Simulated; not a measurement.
# Sr3Hg: pressure and energy above lowest point against volume scale

All results are calculated. Free energy against uniform scaling of the volume at fixed shape and fractions; periodic cell, basis, potentials, k mesh and filling as listed.

The cell before it is scaled or strained (space group Pm-3m, No. 221):
```
Sr3Hg
1.0
      5.5130     0.0000     0.0000
      0.0000     5.5130     0.0000
      0.0000     0.0000     5.5130
Sr Hg
3 1
Direct
  0.50000 0.50000 0.00000
  0.50000 0.00000 0.50000
  0.00000 0.50000 0.50000
  0.00000 0.00000 0.00000
```

Settings of every row: functional PBE; dispersion none; potentials PAW; wave cutoff 557.83 eV; density cutoff 2231.3 eV; k mesh 4x4x4; k shift 0x0x0; occupations gaussian; smearing width 0.1 eV; spin none; SCF threshold exponent -7.

Limits: coarse k mesh, up to 40 meV an atom off; stress loosely converged; no spin-orbit coupling, which can matter with elements this heavy; the cell comes from a prototype or a list of computed structures and needn't be the stable phase.

| row | volume scale | V (Å³/atom) | pressure (GPa) | energy above lowest point (meV/atom) |
| --- | --- | --- | --- | --- |
| 1 | 0.88 | 36.863 | 2.11 | 26 |
| 2 | 0.92 | 38.538 | 1.18 | 8.9 |
| 3 | 0.96 | 40.214 | 0.4 | 0.8 |
| 4 | 1 | 41.889 | -0.23 | 0 |
| 5 | 1.04 | 43.565 | -0.74 | 5.1 |
| 6 | 1.08 | 45.241 | ? | ? |
| 7 | 1.12 | 46.916 | -1.49 | 28.9 |

Question: what pressure and energy above lowest point should row 6 give?

Worked fit of pressure. Take u = (V_r/V)^(2/3) − 1 with V_r = 41.052 Å³ an atom, which is twice the finite (Eulerian) strain; such expansions in the strain, on which the Birch-Murnaghan equation of state is built, carry the rest volume and the bulk modulus. The shown rows have u = 0.07439, 0.04303, 0.01384, -0.01337, -0.03884, -0.08517. Least squares give pressure = 0.072 + 23.18 × u + 57 × u² GPa; a straight line predicts inner rows, each left out in turn, worse (root mean square 0.14 against 0.0051 GPa). The rows lie off it by 0.00, 0.01, 0.00, 0.00, 0.00, 0.00. The pressure vanishes at u = -0.0031, or V = 41.25 Å³ an atom, and there the bulk modulus at fixed shape and fractions is B = −V dP/dV = (2/3)(1 + u) dP/du = 15.2 GPa. The withheld row has u = -0.06272, so the fit gives 0.072 + 23.18 × (-0.06272) + 57 × (-0.06272)² = -1.16 GPa.

The calculation gave -1.15 GPa. The fit lies 0.01 GPa (0.28 % of the column's range) below it, one unit of the last digit.

Worked fit of energy above lowest point. Take u = (V_r/V)^(2/3) − 1 with V_r = 41.052 Å³ an atom, which is twice the finite (Eulerian) strain; such expansions in the strain, on which the Birch-Murnaghan equation of state is built, carry the rest volume and the bulk modulus. The shown rows have u = 0.07439, 0.04303, 0.01384, -0.01337, -0.03884, -0.08517. Least squares give energy above lowest point = −0.42 + 27.6 × u + 4386 × u² + 231 × u³ meV/atom; a parabola predicts inner rows, each left out in turn, worse (root mean square 0.038 against 0.014 meV/atom). All shown rows lie on it to the printed digit. Its lowest point lies at u = -0.0031, or V = 41.25 Å³ an atom, and the curvature there gives the bulk modulus at fixed shape and fractions, B = (4/9)(1 + u)² E″(u)/V = 15 GPa. The withheld row has u = -0.06272, so the fit gives −0.42 + 27.6 × (-0.06272) + 4386 × (-0.06272)² + 231 × (-0.06272)³ = 15.0 meV/atom.

The calculation gave 15 meV/atom. The fit meets it to the printed digit.

Timing: 7 timed runs behind this (inputs of 4 atoms) took 3.9 to 6.4 s of wall time each (median 5 s), on one thread of Intel Xeon Platinum 8259CL (Skylake/Cascade Lake). The hosts were shared, and the program was a development build.
